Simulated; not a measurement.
Ta: from pressures at one cell to lattice constants

```cif
data_structure
_symmetry_space_group_name_H-M 'Fm-3m'
_symmetry_Int_Tables_number 225
_cell_length_a 4.2200
_cell_length_b 4.2200
_cell_length_c 4.2200
_cell_angle_alpha 90.000
_cell_angle_beta 90.000
_cell_angle_gamma 90.000
_cell_volume 75.15
loop_
_atom_site_label
_atom_site_type_symbol
_atom_site_symmetry_multiplicity
_atom_site_Wyckoff_symbol
_atom_site_fract_x
_atom_site_fract_y
_atom_site_fract_z
_atom_site_occupancy
Ta1 Ta 4 a 0.00000 0.00000 0.00000 1
```

The runs use the primitive cell with vectors (0.000, 2.110, 2.110), (2.110, 0.000, 2.110), (2.110, 2.110, 0.000) Å, to which the k mesh refers.

The cell is COD entry 1534932, as deposited and not checked against the literature; nothing was relaxed.

No spin–orbit coupling, which matters for the heavy atoms here.

All-electron LAPW, scalar-relativistic.

The runs use a Γ-centred 15×15×15 k mesh, Fermi–Dirac smearing of 0.08 eV, basis error target 0.5 meV/atom, no spin polarisation.

With PBE, a Birch–Murnaghan fit over five volumes gives V0 = 18.84 Å³/atom, B0 = 187.8 GPa and B0′ = 3.69. At the listed cell (18.79 Å³/atom) the functionals give these pressures:

```tsv
functional	P (GPa)
PBE	0.57
LDA	-10.67
PBEsol	-5.83
r²SCAN	-1.53
```

(1) Taking the stiffness at this cell, B = B0 + B0′P = 189.9 GPa, to hold for all functionals, estimate each one's zero-pressure volume for this shape.

(2) A second LDA run at V/V(cell) = 1.04 gives -16.75 GPa. Use both LDA points to improve its estimate.

(3) A second PBEsol run at V/V(cell) = 0.96 gives 1.99 GPa. Use both PBEsol points to improve its estimate.

## Answers

(1) Murnaghan's form from the cell, V0 = V (1 − B0′P/B)^(−1/B0′), gives LDA 17.85, PBEsol 18.25, r²SCAN 18.64 Å³/atom, against 18.84 for PBE; in length, LDA -1.8 %, PBEsol -1.1 %, r²SCAN -0.4 % from PBE. Each functional's own stiffness differs, by 20 to 30 % at times, and the shifts of volume are uncertain by as much.

(2) The mean modulus over that step is −ΔP/Δln V = 155 GPa. A Murnaghan curve with the same B0′ through both points has B0 = 206 GPa and V0 = 17.74 Å³/atom, which replaces the first estimate of 17.85.

(3) The mean modulus over that step is −ΔP/Δln V = 192 GPa. A Murnaghan curve with the same B0′ through both points has B0 = 199 GPa and V0 = 18.21 Å³/atom, which replaces the first estimate of 18.25.

Time and hardware: 15 timed runs behind this needed 8.4 to 18 s of wall time each (median 11 s), on one thread of Intel Xeon 6975P-C (Granite Rapids), where recorded. Some hosts were shared, and the program was a development build.
